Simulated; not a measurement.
Turn this script for the program, Python API into the input file that the command-line program reads.

`vo2.py`
```python
"""Band structure of VO2."""

import warnings

import dft as az
import numpy as np


def main() -> None:
    warnings.simplefilter("ignore", az.DeckWarning)

    structure = (
        az.Lattice.of((2.512075, -1.533597, 0.0), (2.512075, 1.533597, 0.0), (-1.552908, 0.0, 4.803229))
        .atom("V", (0.0, 0.0, 0.0))
        .atom("O", (0.738329, 0.738329, 0.20108))
        .atom("O", (0.261671, 0.261671, 0.79892))
        .moments(V=1.5)
    )

    # vertices of the path, as fractions of the reciprocal vectors
    path = [
        ("C_2", (-0.64709, -0.35291, 0.0)),
        ("Y_2", (-0.5, -0.5, 0.0)),
        ("G", (0.0, 0.0, 0.0)),
        ("M_2", (-0.5, -0.5, 0.5)),
        ("D", (-0.6786, -0.3214, 0.5)),
    ]
    base = (
        structure.calculation()
        .functional("pbesol")
        .basis(34 * az.Ry)
        .kpoints(12, 12, 6, center="gamma")
        .occupations("fermi_dirac")
        .spin(az.SpinTreatment.COLLINEAR)
        .hubbard("V", "d", u_eff=4.0)
        .band_structure([point for _, point in path], intervals=4)
        .scf(extra_bands=8)
    )
    done = base.run(threads=1, pin="off")
    rep = done.report

    print("%-22s %14.5f eV" % ("F = E - TS", rep["free_energy_ev"]))
    print("%-22s %14.5f eV" % ("E", rep["internal_energy_ev"]))
    print("%-22s %14.5f eV" % ("Harris-Foulkes", rep["harris_foulkes_ev"]))
    print("%-22s %14.5f eV" % ("Fermi level", rep["fermi_energy_ev"]))

    bands = done.band_structure()
    fermi = bands.fermi_energy_ev
    print(f"zero of the bands: {fermi:.3f} eV, the Fermi level found on the SCF mesh")
    for spin, channel in enumerate(bands.channels):
        print("channel", spin, "- computed levels within 6 eV of the Fermi level")
        for i, (label, _) in enumerate(path):
            levels = channel.eigenvalues_ev[i * 4] - fermi
            print(f"  {label:3s}", " ".join(f"{e:7.3f}" for e in levels if abs(e) < 6))


if __name__ == "__main__":
    main()
```

```console
$ python vo2.py
F = E - TS                -4005.07486 eV
E                         -4005.07473 eV
Harris-Foulkes            -4005.07486 eV
Fermi level                   6.91975 eV
zero of the bands: 6.920 eV, the Fermi level found on the SCF mesh
channel 0 - computed levels within 6 eV of the Fermi level
  C_2  -5.887  -4.795  -4.444  -3.312  -2.858  -2.490  -1.625   1.399   1.616   3.468   3.586
  Y_2  -4.128  -4.012  -3.627  -3.044  -1.965  -1.437   1.303   1.414   3.573   4.145
  G    -5.948  -5.337  -5.047  -1.759  -1.535  -1.481  -1.323   0.563   1.627   4.112   4.194
  M_2  -4.075  -3.995  -3.923  -2.961  -2.196  -1.223   1.302   1.407   3.405   4.093
  D    -5.645  -4.976  -4.517  -3.203  -3.047  -2.233  -1.688   1.271   1.644   3.451   3.543
channel 1 - computed levels within 6 eV of the Fermi level
  C_2  -5.110  -4.693  -4.300  -2.974  -2.854  -2.458   2.169   2.417   3.264   4.159   4.269
  Y_2  -5.824  -4.171  -3.848  -3.080  -2.877  -2.018   2.235   2.300   2.693   4.401   4.663
  G    -5.127  -4.912  -4.847  -1.624  -1.581  -1.408   1.435   2.019   3.567   4.669   4.860
  M_2  -5.640  -3.966  -3.915  -3.262  -2.997  -2.245   2.233   2.297   2.826   4.302   4.616
  D    -4.895  -4.867  -4.464  -2.996  -2.919  -2.249   2.075   2.424   3.359   4.027   4.396
```

`input.yaml`:
```yaml
crystal:
  lattice:
    - [2.512075, -1.533597, 0.0]
    - [2.512075, 1.533597, 0.0]
    - [-1.552908, 0.0, 4.803229]
  atoms:
    - { symbol: V, position: [0.0, 0.0, 0.0] }
    - { symbol: O, position: [0.738329, 0.738329, 0.20108] }
    - { symbol: O, position: [0.261671, 0.261671, 0.79892] }
basis:
  ecutwfc: 462.593566181796
kpoints:
  mp_grid:
    grid: [12, 12, 6]
    shift: [0.0, 0.0, 0.0]
  band_path:
    path:
      - [-0.64709, -0.35291, 0.0]
      - [-0.5, -0.5, 0.0]
      - [0.0, 0.0, 0.0]
      - [-0.5, -0.5, 0.5]
      - [-0.6786, -0.3214, 0.5]
    npoints: 4
hamiltonian:
  xc: pbesol
  hubbard:
    - { species: V, l: d, u_eff: 4.0 }
magnetization:
  spin_polarized: true
  per_species:
    V: 1.5
scf:
  n_extra_bands: 8
  occupations:
    method: fermi_dirac
```

Notes:
- Absolute energies stand on the zero of these potentials, so only differences at equal settings mean something. A total without «per atom» is that of the whole cell that was run.
- The magnetic order follows from the starting moments and needn't be the lowest.
- Only differences from the Fermi energy are physical; the zero of the scale is a convention.
- With one magnetic atom the cell can hold only ferromagnetic order.
- An opening on this mesh may only mean that it misses a point where bands touch.
- The structure comes from a database of computed cells and needn't be a stable or known phase.
- Gaps and levels are Kohn-Sham values on a finite set of k-points.
- Wall time of the script: 3.4 min on 1 thread of Arm Neoverse V1 (shared host), peak memory 2 GiB.

(Lines on the test bed's own set-up are left out of the output.)
